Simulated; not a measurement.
# CdS: LAPW beside PAW

Does the method matter for CdS? The same cell, functional and mesh are run with full-potential LAPW, PAW on the default files and datasets made for this crystal.

Computed with an electronic-structure code (DFT PBE, scalar-relativistic, unless a step's input says otherwise).

1 further run of the same task is left out (set aside as unsound or not needed).

## Step 1: The starting structure

It takes space group P6_3mc (No. 186, hexagonal). Conventional cell: a = 4.196 Å, b = 4.196 Å, c = 6.831 Å, α = 90.00°, β = 90.00°, γ = 120.00°. Around Cd (site symmetry 3m) lie 4 S at 2.57 Å. Around S (site symmetry 3m) lie 4 Cd at 2.57 Å.

As a file:

```
Cd S
1.0
     4.19598    0.00000    0.00000
    -2.09799    3.63382    0.00000
     0.00000    0.00000    6.83072
Cd S
2 2
Direct
  0.33333 0.66667 0.99979
  0.66667 0.33333 0.49979
  0.33333 0.66667 0.37621
  0.66667 0.33333 0.87621
```

The structure (wurtzite type) was typed from a prototype and relaxed by PAW; whether it is the ground state wasn't tested.

Atoms are numbered in the order of the input: Cd1, Cd2, S3, S4.

## Step 2: Full-potential LAPW

Input file input.yaml:

```yaml
crystal:
  lattice:
    - [4.1959786962, 0.0, 0.0]
    - [-2.0979893481, 3.6338241446, 0.0]
    - [0.0, 0.0, 6.830717033]
  atoms:
    - { symbol: Cd, position: [0.3333333333, 0.6666666667, -0.0002060933] }
    - { symbol: Cd, position: [0.6666666667, 0.3333333333, 0.4997939067] }
    - { symbol: S, position: [0.3333333333, 0.6666666667, 0.3762060933] }
    - { symbol: S, position: [0.6666666667, 0.3333333333, 0.8762060933] }
kpoints:
  mp_grid: { grid: [11, 11, 6] }
  band_path:
    path:
      - [0.0, 0.0, 0.0]
      - [0.5, 0.0, 0.0]
      - [0.3333333333, 0.3333333333, 0.0]
      - [0.0, 0.0, 0.0]
      - [0.0, 0.0, 0.5]
      - [0.5, 0.0, 0.5]
      - [0.3333333333, 0.3333333333, 0.5]
      - [0.0, 0.0, 0.5]
      - [0.5, 0.0, 0.5]
    npoints: 8
scf:
  occupations: { method: fermi_dirac, width: 0.05 }
hamiltonian:
  xc: pbe
  pseudopotentials: { kind: all_electron, lapw: { basis_error: 0.001 } }
output:
  forces: true
  stress: true
  eigenvalues: true
  populations: true
  dos: { projected: true, de: 0.2, e_range: [-14, 8] }
```

## Step 3: PAW on the default files

input.yaml: that of step 2 with these lines changed.

```diff
@@ -28,3 +28,3 @@
   xc: pbe
-  pseudopotentials: { kind: all_electron, lapw: { basis_error: 0.001 } }
+  pseudopotentials: { kind: paw }
 output:
@@ -33,3 +33,5 @@
   eigenvalues: true
+  efg: { contact_densities: true }
   populations: true
+  bader: true
   dos: { projected: true, de: 0.2, e_range: [-14, 8] }
```

## Step 4: Datasets made for this crystal

input.yaml: that of step 3 with these lines changed.

```diff
@@ -28,3 +28,3 @@
   xc: pbe
-  pseudopotentials: { kind: paw }
+  pseudopotentials: { kind: all_electron, datasets: crystal }
 output:
@@ -34,4 +34 @@
   efg: { contact_densities: true }
-  populations: true
-  bader: true
-  dos: { projected: true, de: 0.2, e_range: [-14, 8] }
```

(Steps that only read results are left out.)

What does the calculation give? Wanted: pressure; gap; Bader charges.

**Answer**, as computed:

```
           quantity                                           value
           pressure  LAPW 0.03, PAW 0.00, crystal datasets 0.02 GPa
         gap (LAPW)                            1.11 eV, direct at Γ
Bader charges (PAW)                           Cd1 +0.86, S3 -0.86 e
```

The pressure is within half a GPa of zero, so the volume is close to equilibrium at this level. The gap is 1.11 eV, direct at Γ. It is the Kohn-Sham gap of a semilocal functional, which mostly lies below the gap found in experiment. A measured gap of CdS is 2.5809 eV (quoted in “Isotope dependence of band-gap energy”, 2008, arxiv:0807.2152); the calculated 1.11 eV misses it by -56.9 %. So large a miss can be the level of theory's own, or it may mean another phase, state or a wrong row. 2 values of this kind are on record in papers (2.44 to 2.5809 eV); this one was drawn at random among those near their median, those with a stated uncertainty first. Semilocal functionals fall short of gaps. The calculation has no temperature and no excitons, and leaves out spin-orbit coupling. The top eV of the valence band is mostly S 3p (93 % of the projected weight). The projection holds only the free atom's occupied shells (Cd 5s, Cd 4d, S 3s, S 3p in this range). The field gradient at Cd1, the largest by crystal datasets, is 0.26 by PAW and 0.26 by crystal datasets (10²¹ V/m²), within 5 %. No spin–orbit coupling: at heavy atoms the gradients can be off by tens of per cent for that reason. PAW lies -0.03 GPa from LAPW in pressure and less than 0.01 eV in the gap. LAPW took about 2.1 times as long as PAW (1.8 min against 51 s, on a shared host and with the outputs that each input asks for).

**Sources of the measured values.**

“Isotope dependence of band-gap energy”, 2008, arxiv:0807.2152 quotes, for a bulk crystal of CdS: band gap 2.5809 ± 0.0002 eV.
